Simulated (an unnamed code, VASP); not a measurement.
**Two plane-wave programs on LiBr**

```
Li Br
1.0
     4.13987    0.00000    0.00000
    -2.06994    3.58523    0.00000
     0.00000    0.00000    6.69329
Li Br
2 2
Direct
  0.66667 0.33333 0.87688
  0.33333 0.66667 0.37688
  0.66667 0.33333 0.49812
  0.33333 0.66667 0.99812
```

The cell comes from a database or a generator and needn't be the stable form of this composition.

Alike in both runs: task single point; functional PBEsol; k mesh 9 × 9 × 4; occupations gaussian, width 0.05 eV; no spin polarisation.

|  | VASP | unnamed code |
| --- | --- | --- |
| version | VASP 6.6.1 | unnamed code |
| potentials or method | VASP PAW PBE potentials, release 64 (Li_sv, Br) | scalar-relativistic, plane waves, PAW |
| plane-wave cutoff (eV) | 520 | 420 |
| valence electrons in the cell | 20 | 20 |

|  | VASP | unnamed code | unnamed code less VASP |
| --- | --- | --- | --- |
| gap on the k mesh at the Fermi level (eV) | 4.82 | 4.82 | -0.003 |
| least direct gap on the mesh (eV) | 4.82 | 4.82 | -0.003 |

Caveats: an odd mesh through Γ misses points on the zone boundary, where band edges often lie.
